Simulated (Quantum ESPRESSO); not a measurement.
The system is Fe.

```
CELL_PARAMETERS angstrom
0.00000 1.94174 1.96511
1.49844 0.00000 1.96511
1.49844 1.94174 0.00000
ATOMIC_POSITIONS crystal
Fe 0.00000 0.00000 0.00000
```

Base run:

| Item | Value |
| --- | --- |
| Program | Quantum ESPRESSO 7.5 |
| Functional | PBEsol |
| Potentials or basis | GBRV 1.5 PBEsol |
| Cutoff | 762 eV |
| Density cutoff | 6095 eV |
| k mesh | 13 × 13 × 13 |
| Occupations | fermi-dirac, width 0.05 eV |
| Spin | collinear spin, ferromagnetic start |
| Starting moments | [3.0] μB |
| Hubbard terms | Fe d U = 8 eV |

Its results: band gap on the k mesh none (metal or under the smearing width); pressure 45.8 GPa; net moment 3.01 μB per cell; site moments Fe +3.07 μB.

The run is repeated on the same cell with these changes: hubbard terms from Fe d U = 8 eV to Fe d U = 3 eV. What comes out?

Band gap on the k mesh none (metal or under the smearing width); pressure 9.7 GPa; net moment 2.73 μB per cell; site moments Fe +2.84 μB.

Caveats: the U is typed as a test and isn't derived for this compound; the pressure on the cell as given is tens of GPa (some runs).

Not every run made on this cell is shown here.

Run times: of two timed runs behind this (PBEsol+U single point), the shorter took 83 s of wall time and the longer 3.9 min, on 2 MPI ranks of Intel Xeon Platinum 8259CL (Skylake/Cascade Lake). The hosts were shared with other jobs, which can slow a run.
